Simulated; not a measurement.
**Where the states of BaMg2Sb2 lie**

Space group P-3m1 (No. 164). a = 4.770 Å, b = 4.770 Å, c = 8.100 Å, α = 90.00°, β = 90.00°, γ = 120.00°
```tsv
atom	site	symmetry	x	y	z
Ba	1a	-3m.	0.0000	0.0000	0.0000
Mg	2d	3m.	0.3333	0.6667	0.6247
Sb	2d	3m.	0.3333	0.6667	0.2680
```

The runs use the primitive cell with vectors (4.770, 0.000, 0.000), (-2.385, 4.131, 0.000), (0.000, 0.000, 8.100) Å, to which the k mesh refers.

The cell is COD entry 7221202, as deposited and not checked against the literature; nothing was relaxed.

No spin–orbit coupling, which matters for the heavy atoms here.

Theory: DFT, PBE, all-electron LAPW, scalar-relativistic.

Settings: a Γ-centred 8×8×4 k mesh, Fermi–Dirac smearing of 0.05 eV, basis error target 0.5 meV/atom, no spin polarisation.

States per eV and cell, averaged over 0.6 eV, from -9.4 to 3.6 eV, with energies (bin centres) from the valence-band top; empty bins are left out. The partial columns, the largest 5 alone, are projections on Löwdin-orthogonalised atomic shells (those that the program's projection atoms carry: the occupied ones and, for some elements, an empty d or f shell; other empty shells have no column), summed over atoms of an element. Weights on diffuse s and p shells depend on that basis and aren't pure angular character.

```
E (eV)  total  Sb 5p  Sb 5s  Mg 3s  Ba 6s  Ba 5p
  -9.2   0.36   0.01   0.21   0.09   0.04   0.01
  -8.6   3.32   0.04   2.57   0.47   0.14   0.06
  -8.0   2.99   0.01   2.73   0.07   0.08   0.07
  -3.8   0.12   0.08   0.00   0.03   0.01   0.00
  -3.2   5.02   3.18   0.26   1.29   0.14   0.05
  -2.6   1.09   0.75   0.04   0.21   0.04   0.01
  -2.0   2.46   2.01   0.03   0.12   0.12   0.02
  -1.4   5.59   4.90   0.04   0.07   0.10   0.05
  -0.8   5.02   4.53   0.02   0.03   0.04   0.04
  -0.2   0.69   0.64   0.00   0.00   0.00   0.00
   1.0   0.50   0.04   0.00   0.04   0.01   0.00
   1.6   2.29   0.15   0.04   0.23   0.05   0.00
   2.2   3.12   0.21   0.08   0.39   0.14   0.00
   2.8   4.18   0.36   0.14   0.88   0.27   0.00
   3.4   5.61   0.42   0.13   0.74   0.30   0.01
```

(1) Which of the resolved shells contributes most in the top eV of the valence band?

Answers

(1) Sb 5p, with 91 % of all states there; Ba 5p follows with 1 %.

Time and hardware: the run behind this (5 atoms in its input) needed 46 s on 2 threads (processor not recorded). The program was a development build.
